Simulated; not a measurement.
Crystal: NiSe (Sederholmite).

```
CELL_PARAMETERS angstrom
3.66130 0.00000 0.00000
-1.83065 3.17078 0.00000
0.00000 0.00000 5.35620
ATOMIC_POSITIONS crystal
Se 0.66667 0.33333 0.75000
Se 0.33333 0.66667 0.25000
Ni 0.00000 0.00000 0.50000
Ni 0.00000 0.00000 0.00000
```

* Program: an electronic-structure code
* Task: relaxation of cell and atoms
* Functional: RPBE
* Dispersion: D3(BJ)
* Potentials or basis: built-in PAW
* Cutoff: 420 eV (not typed: the program's choice for these potentials)
* k mesh: 8 × 8 × 5
* Occupations: fermi-dirac, width 0.05 eV
* Spin: collinear spin, ferromagnetic start
* Starting moments: [0.0, 0.0, 1.0, 1.0] μB

At the start: volume 15.55 Å³/atom.

Problem. How do energy, volume and symmetry change on relaxing?

Solution. It ends after 6 steps and the volume is 13.37 Å³/atom (-14.0 %); space group P6_3/mmc (No. 194, to 0.05 Å); moment 0.00 μB per cell.

Step by step:
```csv
step,energy change (eV),largest force (eV/Å),volume (Å³)
1,0.0000,0.0000,62.18
2,-0.4935,0.0000,55.29
3,-0.5206,0.0000,53.12
4,-0.5237,0.0000,53.49
5,-0.5241,0.0000,53.47
6,-0.5201,0.0000,53.47
```

Final structure:
```xyz
4
Lattice="3.5038 0.0000 0.0000 -1.7519 3.0344 0.0000 0.0000 0.0000 5.0293" Properties=species:S:1:pos:R:3 pbc="T T T"
Se    1.7519    1.0115    3.7720
Se    0.0000    2.0229    1.2573
Ni    0.0000    0.0000    2.5146
Ni    0.0000    0.0000    0.0000
```

Caveat: the plane-wave basis is chosen anew once the cell has moved, so the energies of steps on either side of that aren't comparable; the volume moved by -14 % from the deposited cell, more than functionals usually miss; the PAW data sets come from PBE, with cores solved anew for the run's functional, which leaves a small shift of forces and pressure; the starting moments weren't kept.

Run time: the RPBE+D3(BJ) cell relaxation behind this (4 atoms in its input) took 22 s on 2 threads of Intel Xeon Platinum 8488C (Sapphire Rapids), with a peak memory of 0.52 GiB. Command: `dft run input.yaml --threads 2 --pin off --max-ram 5632MiB --backend cpu --events-out ev --progress --plain --runs-dir out`. The host was shared with other jobs. The program was a development build.
